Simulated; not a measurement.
# ScGa3: stable or not

It was relaxed at this level from a cell as deposited in COD.

Method: DFT PBE, scalar-relativistic, plane waves, PAW. Cutoff 420 eV, Γ-centred 12×12×12 mesh (4-atom cell), Gaussian smearing of 0.10 eV, no spin polarisation.

```cif
data_structure
_symmetry_space_group_name_H-M 'Pm-3m'
_symmetry_Int_Tables_number 221
_cell_length_a 4.1192
_cell_length_b 4.1192
_cell_length_c 4.1192
_cell_angle_alpha 90.000
_cell_angle_beta 90.000
_cell_angle_gamma 90.000
_cell_volume 69.90
loop_
_atom_site_label
_atom_site_type_symbol
_atom_site_symmetry_multiplicity
_atom_site_Wyckoff_symbol
_atom_site_fract_x
_atom_site_fract_y
_atom_site_fract_z
_atom_site_occupancy
Sc1 Sc 1 a 0.00000 0.00000 0.00000 1
Ga1 Ga 3 c 0.00000 0.50000 0.50000 1
```

The zero of energy is the elements' standard structures at the same level; no fitted shifts are applied.

Question: These tests were run: energy against the elements; phonons on a 2×2×2 q mesh. What do they show?

Answer:

```json
{"test": "energy against the elements", "result": "−0.49 eV/atom"}
{"test": "phonons on a 2×2×2 q mesh", "result": "no imaginary mode on the mesh"}
```

It fails none of these tests. Competing phases weren't compared here.

The run for the phonons used a 12×12×12 k mesh and Fermi–Dirac smearing of 0.15 eV.

Wall-clock times, where recorded: PBE single point (2 runs, 4 atoms), 2.5 to 5.3 s each; PBE cell relaxation (4 atoms), 50 s; PBE phonon run, 33 min. They ran on one thread of AMD EPYC 7R43 (Zen 3). The times give a sense of scale, and aren't a controlled comparison. The hosts were shared with other jobs. The program was a development build.
